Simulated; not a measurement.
Wanted: the native input for a run.

```yaml
Task: single point
Functional: PBEsol
Potentials_or_basis: all-electron LAPW, scalar-relativistic
Cutoff: 292 eV (chosen from the basis error)
Basis_error_allowed: 0.001 eV/atom
k_mesh: 7 × 7 × 7
Occupations: fermi-dirac, width 0.05 eV
Spin: no spin polarisation
```

Cu3Pt:

```
Pt Cu
1.0
     3.71000    0.00000    0.00000
     0.00000    3.71000    0.00000
     0.00000    0.00000    3.71000
Pt Cu
1 3
Direct
  0.00000 0.00000 0.00000
  0.50000 0.50000 0.00000
  0.50000 0.00000 0.50000
  0.00000 0.50000 0.50000
```

One way to write it, as run:

input.yaml

```yaml
crystal:
  lattice:
    - [3.71, 0.0, 0.0]
    - [0.0, 3.71, 0.0]
    - [0.0, 0.0, 3.71]
  atoms:
    - { symbol: Pt, position: [0.0, 0.0, 0.0] }
    - { symbol: Cu, position: [0.5, 0.5, 0.0] }
    - { symbol: Cu, position: [0.5, 0.0, 0.5] }
    - { symbol: Cu, position: [0.0, 0.5, 0.5] }
kpoints:
  mp_grid: { grid: [7, 7, 7] }
scf:
  occupations: { method: fermi_dirac, width: 0.05 }
hamiltonian:
  xc: pbesol
  pseudopotentials: { kind: all_electron, lapw: { basis_error: 0.001 } }
output:
  forces: true
  stress: true
  eigenvalues: true
  populations: true
```

Potentials or basis: all-electron LAPW, scalar-relativistic.

The run is started by

```bash
$ dft run input.yaml --threads 2 --pin off --max-ram 8192MiB --backend cpu --events-out ev --progress --plain --runs-dir out
```

It gave:

The pressure is -6.1 GPa and the band gap on the k mesh is none (metal or under the smearing width).

It took 15 s on 2 threads of Arm Neoverse V2, with other jobs on the host, peak memory 0.45 GiB.
